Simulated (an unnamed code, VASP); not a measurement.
**One calculation of FePt3 (Isoferroplatinum), two programs**

```
CELL_PARAMETERS angstrom
3.78512 0.00000 0.00000
0.00000 3.78512 0.00000
0.00000 0.00000 3.78512
ATOMIC_POSITIONS crystal
Pt 0.50000 0.50000 0.00000
Pt 0.50000 0.00000 0.50000
Pt 0.00000 0.50000 0.50000
Fe 0.00000 0.00000 0.00000
```

Change from the starting cell: volume scaled by 0.94.

Alike in both runs: task single point; functional PBE; k mesh 7 × 7 × 7; occupations fermi-dirac, width 0.05 eV; collinear spin, ferromagnetic start.

|  | VASP | unnamed code |
| --- | --- | --- |
| version | VASP 6.6.1 | unnamed code |
| potentials or method | VASP PAW PBE potentials, release 64 (Pt, Fe) | unnamed-code PAW |
| plane-wave cutoff (eV) | 520 | 420 |
| valence electrons in the cell | 38 | 70 |

The unnamed code gave:

- gap on the k mesh at the Fermi level (eV): none
- pressure (GPa): 28.4
- net moment per atom (μB): 0.99
- size of the moment on the site where the two differ most (μB): 3.08

Q: Estimate VASP's values.

A: gap on the k mesh at the Fermi level (eV): none; pressure (GPa): 27.6; net moment per atom (μB): 0.98; size of the moment on the site where the two differ most (μB): 3.03.

Site moments also hang on the region over which each program counts them. A gap of «none» marks a metal or a gap that the smearing closes. The functional is the same, so the differences come from potentials, cutoffs and numerics. The two sets of potentials don't hold the same shells in valence.

The runs have no spin-orbit coupling, so splittings on Pt are missing.

Cost of the runs:

- unnamed code: 9.7 s of wall time on 1 thread of an Intel Xeon at 2.3 GHz, started by `dft run input.yaml --threads 1 --pin off --max-ram 3584MiB --backend cpu --events-out ev --progress --plain --runs-dir out`.

Each time is that of a single run on a host shared with other jobs, which can slow it. A run may also have computed things that aren't shown. The unnamed code was a development build.
